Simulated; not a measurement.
# How far is PAW off for AgF?

```
CELL_PARAMETERS angstrom
0.00000 2.46089 2.46089
2.46089 0.00000 2.46089
2.46089 2.46089 0.00000
ATOMIC_POSITIONS crystal
Ag 0.00000 0.00000 0.00000
F 0.50000 0.50000 0.50000
```

Atoms are numbered in the order listed.

Structure from Materials Project entry mp-7592 (possibly hypothetical), not relaxed further.

Methods: DFT, LDA, PAW with the program's default frozen-core files, scalar-relativistic; DFT, LDA, all-electron LAPW, scalar-relativistic.

For PAW: a Γ-centred 13×13×13 k mesh, Fermi–Dirac smearing of 0.05 eV, cutoff 420 eV, no spin polarisation; the PAW files were made with PBE, and the program remakes their frozen cores for this functional. LAPW targets a basis error of 0.5 meV/atom. The runs share mesh, smearing and spin set-up. Plane-wave (PAW) pressures include the program's estimate of the Pulay term.

Stress and pressure are positive in compression.

Levels count from the Fermi level.

```
                      quantity     PAW    LAPW
                pressure (GPa)   -6.28   -6.28
highest filled level at X (eV)  -1.148  -1.150
  lowest empty level at X (eV)   5.080   5.078
highest filled level at Γ (eV)       ?       ?
  lowest empty level at Γ (eV)  14.958  14.957
```

Give the missing entry: row "highest filled level at Γ (eV)", column "LAPW".

-0.811.

What belongs in the row "highest filled level at Γ (eV)", column "PAW"?

-0.804.

Run times: of two timed runs behind this (inputs of 2 atoms), the shorter took 3.5 s of wall time and the longer 18 s, on one thread (processor not recorded). The program was a development build.
